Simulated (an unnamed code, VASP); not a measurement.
CsI in VASP and in the unnamed code

```
Cs I
1.0
     0.00000    3.87887    3.87887
     3.87887    0.00000    3.87887
     3.87887    3.87887    0.00000
Cs I
1 1
Direct
  0.00000 0.00000 0.00000
  0.50000 0.50000 0.50000
```

Change from the starting cell: volume scaled by 0.98.

Alike in both runs: task single point; functional PBE; k mesh 6 × 6 × 6; occupations fermi-dirac, width 0.05 eV; no spin polarisation.

|  | VASP | unnamed code |
| --- | --- | --- |
| version | VASP 6.6.1 | unnamed code |
| potentials or method | VASP PAW PBE potentials, release 64 (Cs_sv, I) | unnamed-code PAW |
| plane-wave cutoff (eV) | 520 | 420 |
| valence electrons in the cell | 16 | 26 |

VASP gave:

```
gap on the k mesh at the Fermi level (eV) : 3.94
least direct gap on the mesh (eV)         : 3.94
pressure (GPa)                            : 0.4
```

Problem. What did the unnamed code give for the same quantities?

Solution. gap on the k mesh at the Fermi level (eV): 3.95; least direct gap on the mesh (eV): 3.95; pressure (GPa): 0.3.

The two sets of potentials don't hold the same shells in valence.

Caveats: spin-orbit coupling is left out, which moves the levels of the heavy elements.

Time and hardware:

- unnamed code: 1.6 s of wall time on 1 thread of an Intel Xeon at 2.3 GHz, started by `dft run input.yaml --threads 1 --pin off --max-ram 3584MiB --backend cpu --events-out ev --progress --plain --runs-dir out`.

Each time is that of a single run on a host shared with other jobs, which can slow it. A run may also have computed things that aren't shown. The unnamed code was a development build. These times show the scale of the cost.
